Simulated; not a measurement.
## Relaxation: CsH₃O₂

Launch command:

```bash
dft run input.yaml --threads 2 --pin off --max-ram 3584MiB --backend cpu --events-out ev --progress --plain --runs-dir out
```

The input file (plane waves):

```yaml
crystal:
  lattice:
    - [0.0, 4.416366, 0.0]
    - [4.416366, 0.0, 0.0]
    - [2.208183, 2.208183, -7.795256]
  atoms:
    - { symbol: Cs, position: [0.875, 0.125, 0.75] }
    - { symbol: Cs, position: [0.125, 0.875, 0.25] }
    - { symbol: O, position: [0.706, 0.456, 0.088] }
    - { symbol: O, position: [0.456, 0.706, 0.588] }
    - { symbol: O, position: [0.294, 0.544, 0.912] }
    - { symbol: O, position: [0.544, 0.294, 0.412] }
    - { symbol: H, position: [0.625, 0.375, 0.25] }
    - { symbol: H, position: [0.375, 0.625, 0.75] }
    - { symbol: H, position: [0.5, 0.5, 0.0] }
    - { symbol: H, position: [0.5, 0.0, 0.5] }
    - { symbol: H, position: [0.0, 0.5, 0.0] }
    - { symbol: H, position: [0.5, 0.5, 0.5] }
  symmetry: { tolerance: 0.0003 }
kpoints:
  mp_grid: { grid: [5, 5, 5], shift: [0, 0, 0] }
magnetization:
  spin_polarized: false
scf:
  occupations: { method: fermi_dirac }
  lower_state_search: "off"
hamiltonian:
  pseudopotentials: { kind: paw }
  xc: pbe
basis:
  ecutwfc: 420
  fft_grid_basis: typed
relax:
  max_steps: 80
output:
  forces: true
  stress: true
  eigenvalues: true
  bader: true
  populations: true
  elf: true
  write_potential: true
  volumetric_format: npy
  dos:
    e_range: [-12, 8]
    de: 0.05
    projected: { site_lists: { Cs: [Cs], H: [H], O: [O] } }
  write_density: true
checkpoint:
  read: saved_state
```

Origin of the cell: a database entry, scaled a little.

The smearing width isn't typed, so it takes its default of 0.1 eV.

The saved state is a converged single point of the same cell.

Steps:

```
step  ΔF (meV/atom)  max force component (eV/Å)  SCF iterations  step was
   1            0.0                       0.608               5  accepted
   2           -2.0                       0.290               3  accepted
   3           -2.6                       0.011               4  accepted
   4           -2.6                       0.012               3  accepted
   5           -2.6                       0.000               3  accepted
```

Step 1, with forces in eV/Å:

```xyz
12
Lattice="0.000 4.416 0.000 4.416 0.000 0.000 2.208 2.208 -7.795" Properties=species:S:1:pos:R:3:forces:R:3 pbc="T T T" step=1
Cs    2.208    5.520   -5.846    0.000    0.000    0.000
Cs    4.416    1.104   -1.949    0.000    0.000    0.000
O     2.208    3.312   -0.686    0.000    0.000    0.608
O     4.416    3.312   -4.584    0.000    0.000    0.608
O     4.416    3.312   -7.109    0.000    0.000   -0.608
O     2.208    3.312   -3.212    0.000    0.000   -0.608
H     2.208    3.312   -1.949    0.000    0.000    0.000
H     4.416    3.312   -5.846    0.000    0.000    0.000
H     2.208    2.208    0.000    0.000    0.000    0.000
H     1.104    3.312   -3.898    0.000    0.000    0.000
H     2.208    0.000    0.000    0.000    0.000    0.000
H     3.312    3.312   -3.898    0.000    0.000    0.000
```

Step 2, with forces in eV/Å:

```xyz
12
Lattice="0.000 4.416 0.000 4.416 0.000 0.000 2.208 2.208 -7.795" Properties=species:S:1:pos:R:3:forces:R:3 pbc="T T T" step=2
Cs    2.208    5.520   -5.846    0.000    0.000    0.000
Cs    4.416    1.104   -1.949    0.000    0.000    0.000
O     2.208    3.312   -0.673    0.000    0.000    0.290
O     4.416    3.312   -4.570    0.000    0.000    0.290
O     4.416    3.312   -7.122    0.000    0.000   -0.290
O     2.208    3.312   -3.225    0.000    0.000   -0.290
H     2.208    3.312   -1.949    0.000    0.000    0.000
H     4.416    3.312   -5.846    0.000    0.000    0.000
H     2.208    2.208    0.000    0.000    0.000    0.000
H     1.104    3.312   -3.898    0.000    0.000    0.000
H     2.208    0.000    0.000    0.000    0.000    0.000
H     3.312    3.312   -3.898    0.000    0.000    0.000
```

Step 5, with forces in eV/Å:

```xyz
12
Lattice="0.000 4.416 0.000 4.416 0.000 0.000 2.208 2.208 -7.795" Properties=species:S:1:pos:R:3:forces:R:3 pbc="T T T" step=5
Cs    2.208    5.520   -5.846    0.000    0.000    0.000
Cs    4.416    1.104   -1.949    0.000    0.000    0.000
O     2.208    3.312   -0.660    0.000    0.000    0.000
O     4.416    3.312   -4.558    0.000    0.000    0.000
O     4.416    3.312   -7.135    0.000    0.000    0.000
O     2.208    3.312   -3.237    0.000    0.000    0.000
H     2.208    3.312   -1.949    0.000    0.000    0.000
H     4.416    3.312   -5.846    0.000    0.000    0.000
H     2.208    2.208    0.000    0.000    0.000    0.000
H     1.104    3.312   -3.898    0.000    0.000    0.000
H     2.208    0.000    0.000    0.000    0.000    0.000
H     3.312    3.312   -3.898    0.000    0.000    0.000
```

| Property | Result |
| --- | --- |
| Free energy lowered by | 2.6 meV/atom |
| Final pressure | -6.31 GPa |
| Relaxation steps listed | 5 |

Caveats: the SCF threshold is looser than advised for a stress; the relaxation held the start's symmetry, so the end may be a saddle point.

It ran for 46 s on 2 threads of Arm Neoverse V2, with other jobs on the host, peak memory 0.45 GiB, from a saved density.
